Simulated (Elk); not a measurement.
**Moving the functional in KI**

It takes space group Fm-3m (No. 225, cubic). The conventional cell has a = 7.066 Å, b = 7.066 Å, c = 7.066 Å, α = 90.00°, β = 90.00°, γ = 90.00°. Around I (site symmetry m-3m) lie 6 K at 3.53 Å. K (site symmetry m-3m) is surrounded by 6 I at 3.53 Å.

Kept alike: task band structure; k mesh 7 × 7 × 7; occupations fermi-dirac, width 0.05 eV; no spin polarisation. Program: Elk, all-electron APW+lo. The mesh is that of the run's cell of 2 atoms. No spin-orbit coupling.

| run | band gap (eV) |
| --- | --- |
| A | 3.826 |
| B | 5.840 |
| C | 3.606 |

Spin-orbit coupling, left out here, moves the band edges of heavy atoms and can close or invert small gaps. Gaps are the smaller of the mesh's and the band path's.

**Question.** The runs differ in the functional alone: LDA; PBEsol; TB-mBJ. Which run is which?

**Answer.** Run A is PBEsol; run B is TB-mBJ; run C is LDA. The band gap runs from 3.606 (LDA) to 5.840 eV (TB-mBJ). Measured: 6.32 eV (a printed reference work); nearest TB-mBJ, 0.480 eV off. Semilocal gaps fall short of quasiparticle gaps.

Wall-clock times with 2 atoms in the input: LDA band structure, 16 s; PBEsol band structure, 17 s; TB-mBJ band structure, 90 s. They ran on 4 threads of Arm Neoverse N1. Launch command: `OMP_NUM_THREADS=4 elk`. This isn't a like-for-like benchmark. The hosts were shared with other jobs, which can slow a run.
